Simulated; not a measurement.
ZrO₂ — field gradients at the nuclei

The cell is a Materials Project structure (computed, not necessarily an observed phase), taken as it stands.

Space group Pnma (No. 62); a = 10.3739, b = 3.4749, c = 3.7929 Å.

```csv
site,Wyckoff,site symmetry,x,y,z
Zr,4c,.m.,0.8807,0.7500,0.7499
O5,4c,.m.,0.2156,0.7500,0.4013
O7,4c,.m.,0.4735,0.7500,0.2599
```

One atom of each set is listed.

Computed with an electronic-structure code: DFT, r2SCAN, plane waves and PAW (field gradients read without the response of the frozen cores, which leaves them typically 4 to 6 % off), scalar-relativistic, 500 eV cutoff, Γ-centred 3×7×6 k-points, Fermi–Dirac smearing 0.02 eV.

V_zz is the principal component of the electric field gradient with the largest magnitude, η = (V_xx − V_yy)/V_zz and C_Q = eQV_zz/h.

91Zr: I = 5/2, Q = -176.0 mb; O-17: I = 5/2, Q = -25.58 mb. Q values from Pyykkö, Mol. Phys. 116, 1328 (2018).

Task: What field gradients does the calculation give at each kind of site?

Result: 

```json
{"site": "Zr", "atoms": "4", "first shell": "7 O at 2.08–2.30 Å", "V_zz (10²¹ V/m²)": "3.00", "η": "0.31", "C_Q (MHz)": "-12.8"}
{"site": "O5", "atoms": "4", "first shell": "3 Zr at 2.08–2.16 Å; also 1 Zr at 3.01 Å", "V_zz (10²¹ V/m²)": "-2.74", "η": "0.77", "C_Q (MHz)": "1.70"}
{"site": "O7", "atoms": "4", "first shell": "4 Zr at 2.09–2.30 Å", "V_zz (10²¹ V/m²)": "-0.58", "η": "0.23", "C_Q (MHz)": "0.356"}
```

Without spin–orbit coupling (the program notes it for Zr) the gradients can shift by some per cent, and by up to a factor of two, as the program warns.

Hardware: 1 thread of AMD EPYC 9R14 (Zen 4) (x86_64; 16 cores open to the job, memory cap 3.0 GiB, no GPU), a shared host with a load of 0.3 a core. Wall time 26 s, CPU time 26 s, peak memory 0.84 GiB.
